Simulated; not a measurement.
# Trial structures of CsH

CsH was placed in 13 structures, taken from a database of computed structures, borrowed from other compounds or built from prototypes, and relaxed with PBEsol and then r2SCAN+rVV10 in a PAW code, symmetry kept. Energies are static, from a final single point; gaps are the least over its mesh and special points. Computed values for non-magnetic cells; some structures come from databases, others from prototypes and may be hypothetical.

```csv
start,ends in,volume (Å³/atom),"energy, r2SCAN+rVV10 (meV/atom)","gap, r2SCAN+rVV10 (eV)",shaken (PBEsol)
BeO type (No. 186),P6_3/mmc,37.76,67,3.01,returns (8 atoms)
rocksalt,Fm-3m,31.08,6,2.55,returns (8 atoms)
4H polytype,P6_3mc,35.57,84,2.96,falls 71 meV
TlCl type (No. 63),Cmcm,28.14,16,2.96,returns (8 atoms)
zincblende,F-43m,41.23,123,3.01,returns (8 atoms)
NiAs type,P6_3/mmc,31.04,30,2.44,returns (8 atoms)
CdTe type (No. 36),P6_3/mmc,37.77,67,3.01,returns (8 atoms)
database cell Fm-3m (2 atoms),Fm-3m,31.08,6,2.55,returns (8 atoms)
database cell Pm-3m (2 atoms),Pm-3m,26.63,0,3.13,returns (8 atoms)
wurtzite,P6_3/mmc,37.77,67,3.01,returns (8 atoms)
CsCl type,Pm-3m,26.63,0,3.13,returns (8 atoms)
BeS type (No. 216),F-43m,41.23,123,3.01,returns (8 atoms)
h-MgO type,P6_3/mmc,37.76,67,3.01,returns (8 atoms)
```
Energies count from the lowest cell; the last column tells what a randomly displaced small cell does when relaxed without symmetry, which tests only the distortions that fit it.

The two lowest cells, from database cell Pm-3m (2 atoms) and database cell Fm-3m (2 atoms), differ by 6 meV an atom, too little for a functional to decide. PBEsol's relaxations put the cell from database cell Fm-3m (2 atoms) lowest instead. With PBEsol some shaken cells land within 15 meV an atom of the lowest symmetric one. Other structures, not tried here, could lie lower.

The start from CsCl type relaxes into the same structure as database cell Pm-3m (2 atoms). The start from rocksalt relaxes into the same structure as database cell Fm-3m (2 atoms). The start from wurtzite, BeO type (No. 186), CdTe type (No. 36) relaxes into the same structure as h-MgO type. The start from zincblende relaxes into the same structure as BeS type (No. 216). The falls are PBEsol's, in meV an atom on the shaken cell's own mesh; a cell that falls isn't a minimum, and its place in the table may change once it distorts.

The cells in order of energy (the first three):
- database cell Pm-3m (2 atoms): Pm-3m, 26.63 Å³ an atom. Around Cs lie 8 H at 3.26 Å; around H lie 8 Cs at 3.26 Å.
- database cell Fm-3m (2 atoms): Fm-3m, 31.08 Å³ an atom. Cs has 6 H at 3.14 Å; H has 6 Cs at 3.14 Å.
- TlCl type (No. 63): Cmcm, 28.14 Å³ an atom. Around Cs lie 7 H at 3.09–3.30 Å; around H lie 7 Cs at 3.09–3.30 Å.

The lowest symmetric cell:
```
CELL_PARAMETERS angstrom
3.76232 0.00000 0.00000
0.00000 3.76232 0.00000
0.00000 0.00000 3.76232
ATOMIC_POSITIONS crystal
Cs 0.00000 0.00000 0.00000
H 0.50000 0.50000 0.50000
```

Spin-orbit coupling is left out.

Wall times with 2 to 8 atoms in the input: r2SCAN+rVV10 single point (13 runs), 3.3 to 34 s each; PBEsol relaxation (26 runs), 1.4 s to 5.4 min each; r2SCAN+rVV10 relaxation (13 runs), 7.4 s to 3.6 min each. They ran on 2 to 4 threads of various AMD EPYC, Arm Neoverse and Intel Xeon processors. Launch command of the longest: `dft run input.yaml --threads 2 --pin off --max-ram 2211MiB --backend cpu --events-out ev --progress --plain --runs-dir out`. The times give a sense of scale, and aren't a controlled comparison. The hosts were shared, and the program was a development build.
